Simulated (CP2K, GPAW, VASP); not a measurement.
MgAl2C2: 3 runs at one level of theory

```
CELL_PARAMETERS angstrom
3.37700 0.00000 0.00000
-1.68850 2.92457 0.00000
0.00000 0.00000 5.81700
ATOMIC_POSITIONS crystal
Al 0.66667 0.33333 0.62270
Al 0.33333 0.66667 0.37730
Mg 0.00000 0.00000 0.00000
C 0.66667 0.33333 0.26540
C 0.33333 0.66667 0.73460
```

Alike in all runs: task band structure; functional LDA; k mesh 7 × 7 × 4; occupations fermi-dirac, width 0.05 eV; no spin polarisation; no spin-orbit coupling. LDA stands for any of its common fits. Pressure is positive in compression and, in plane waves, holds the error of the finite cutoff. Gaps are the smaller of the mesh's and the band path's.

```csv
program and potentials,plane-wave cutoff (eV),notes,band gap (eV),pressure (GPa),largest force (eV/Å)
"CP2K, GTH_POTENTIALS Al GTH-PADE-q3, Mg GTH-PADE-q10, C GTH-PADE-q4; TZVP-MOLOPT-PBE-GTH basis",-,atomic basis; 4.8 valence electrons an atom on average,1.71,-3.51,2.911
"GPAW, the program's PAW data sets (release 1.2.1) made for this functional",800,4.8 valence electrons an atom on average,1.59,-3.18,3.026
"VASP, LDA PAW files Al, C, Mg, 520 eV",520,3.2 valence electrons an atom on average,1.58,-3.72,3.012
```

Force on atom 2 (Al), eV/Å:

| program and potentials | x | y | z |
| --- | --- | --- | --- |
| CP2K, GTH_POTENTIALS Al GTH-PADE-q3, Mg GTH-PADE-q10, C GTH-PADE-q4; TZVP-MOLOPT-PBE-GTH basis | 0.000 | 0.000 | -2.911 |
| GPAW, the program's PAW data sets (release 1.2.1) made for this functional | 0.000 | 0.000 | -3.026 |
| VASP, LDA PAW files Al, C, Mg, 520 eV | 0.000 | 0.000 | -3.012 |

The band gap spans 1.58 (VASP, LDA PAW files Al, C, Mg, 520 eV) to 1.71 eV (CP2K, GTH_POTENTIALS Al GTH-PADE-q3, Mg GTH-PADE-q10, C GTH-PADE-q4; TZVP-MOLOPT-PBE-GTH basis). The pressure spans -3.72 (VASP, LDA PAW files Al, C, Mg, 520 eV) to -3.18 GPa (GPAW, the program's PAW data sets (release 1.2.1) made for this functional). The atoms of the given cell lie far from their minimum at this level. The paths' points differ, which is worth about 0.01 eV. Rows in atomic bases carry the error of their basis and grid, which can be large.

Differences between rows come from potentials, basis sets and numerical settings, since the functional is the same but for its coding. Runs on potential files found faulty are left out.

Wall times with 5 atoms in the input: LDA band structure in GPAW, 1.8 min on one thread of AMD EPYC 7R43 (Zen 3). The hosts were shared with other jobs, which can slow a run.
